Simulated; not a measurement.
## YSe: what symmetry allows forces and stress to be

```xyz
2
Lattice="-0.0077 2.9602 2.8654 2.8749 0.0000 2.8577 2.8826 2.9602 -0.0077" Properties=species:S:1:pos:R:3 pbc="T T T"
Y    -0.1723    0.0000    0.1819
Se    3.0472    2.9602    2.6759
```

The calculation used DFT PBE, scalar-relativistic, plane waves, PAW.

Plane waves to 420 eV, a k mesh through Γ of 12×12×12 on the computed 2-atom cell and Gaussian smearing (0.10 eV); no spin polarisation.

This distorted cell has space group Cm, with 2 operations.

Q: Without a calculation: in which directions can each atom feel a force?

A: A force must be left unchanged by every operation that keeps its atom in place, so it lies in the space that those operations leave fixed. Atoms that the group maps onto each other feel forces of one size.
| atom | site symmetry | operations at the site | equivalent to atom | allowed force (Cartesian) |
| --- | --- | --- | --- | --- |
| Y1 | m | 2 | 1 | in the plane normal to (0.00, 1.00, 0.00) |
| Se2 | m | 2 | 2 | in the plane normal to (0.00, 1.00, 0.00) |

That leaves 4 independent force components of 6, tied by 2 conditions that the forces sum to zero, so 2 remain. A relaxation in this cell that keeps the symmetry moves the atoms in these directions alone.

Q: And the stress tensor?

A: It must be invariant under the point group, which leaves 4 independent components: yz, xy vanish.

Q: Do the computed values obey this?

A: Yes. Forces (eV/Å):
```
Y1   2.215  0.000 -2.647
Se2 -2.215  0.000  2.647
```

Stress (GPa, compression positive, xx yy zz yz xz xy): 11.78 -4.63 14.89 0.00 4.40 0.00. The program imposes the same operations on density, forces and stress, so this confirms the analysis and is no independent test of the calculation.

Spin polarisation was left out, and a magnetic state may lie lower.

Run time: the PBE single point behind this (2 atoms in its input) took 55 s (wall time) on one thread (processor not recorded). The program was a development build.
